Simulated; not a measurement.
## HgF2: enthalpy under pressure, worked through

These are results of DFT PBEsol, scalar-relativistic, plane waves, PAW, not measurements. Settings: 420 eV cutoff, 8×8×8 k-mesh, Gaussian smearing of 0.02 eV, no spin polarisation.

Starting point, cell and atoms relaxed:

```
Hg F
1.0
     0.00000    2.76951    2.76951
     2.76951    0.00000    2.76951
     2.76951    2.76951    0.00000
Hg F
1 2
Direct
  0.00000 0.00000 0.00000
  0.75000 0.75000 0.75000
  0.25000 0.25000 0.25000
```

Cell and atoms were relaxed at each target pressure within the start's symmetry (Fm-3m), at zero temperature; other phases can be more stable under pressure. H = E + PV with P the target; E is the free energy at the smearing used, whose derivative the pressure is, per atom and counted from zero pressure. The mesh named is that at zero pressure; some other pressures ran on another.

Spin-orbit coupling is left out, which matters for the bands and energies of heavy elements.

| P (GPa) | V (Å³/atom) | E − E0 (meV) | H − H0 (meV) |
| --- | --- | --- | --- |
| 0 | 14.162 | 0.0 | 0.0 |
| 2 | 13.891 | 1.7 | 175.1 |
| 5 | 13.554 | 8.9 | 431.9 |
| 10 | 13.064 | 31.7 | 847.1 |
| 20 | 12.319 | 100.3 | 1638.1 |
| 40 | 11.311 | 284.4 | 3108.3 |

Question: Thermodynamics gives dH/dP = V along a relaxed path. Integrate V over P by the trapezoid rule and compare with the computed enthalpies.

Answer: With 1 eV/Å³ = 160.22 GPa, each step adds the mean volume times ΔP / 160.22:
| P (GPa) | ∫V dP (meV) | H − H0 (meV) | difference (meV) |
| --- | --- | --- | --- |
| 2 | 175.1 | 175.1 | 0.0 |
| 5 | 432.0 | 431.9 | 0.1 |
| 10 | 847.4 | 847.1 | 0.3 |
| 20 | 1639.5 | 1638.1 | 1.5 |
| 40 | 3114.4 | 3108.3 | 6.1 |

V(P) curves upward, so the trapezoid rule runs high; integrating a smooth curve through the same points puts that excess at about 6.5 meV at 40 GPa, against the 6.1 meV found.

Question: At 40 GPa, how much of the enthalpy change is stored energy and how much is the PV term?

Answer: E rises by 284 meV/atom and PV is 40 × 11.311 / 160.22 = 2824 meV/atom, so PV makes 91 % of ΔH. So between rival structures at high pressure a small difference in volume can outweigh the difference in energy: 1 % of this volume is worth 28.2 meV/atom at this pressure.

Question: What bulk modulus do the lowest pressures give?

Answer: From the pressures that the runs reached, -2.02 GPa (14.461 Å³) and 2.05 GPa (13.891 Å³), B = −ΔP/Δln V = 4.07 / 0.0402 = 101 GPa, a mean over that range.

Question: The gap is 0.800 eV at -2.02 GPa and 0.797 eV at 2.05 GPa. What pressure coefficient and volume deformation potential follow?

Answer: dE_g/dP = -0.9 meV/GPa, and a_V = dE_g/d ln V = −B dE_g/dP = 0.09 eV. A gap that closes or barely moves under pressure is usual where the conduction edge lies away from the zone centre, has d character, or where the bands broaden faster than they shift. If the edges move to other points of the zone within the range, this is a mean of two slopes. Gaps are Kohn–Sham gaps over the whole zone.

Cost: 14 of the runs behind this (inputs of 3 atoms) took 4.2 to 16 s of wall time each (median 5.5 s), on one thread (processor not recorded). Among them: PBEsol cell relaxation, 16 s. The program was a development build.
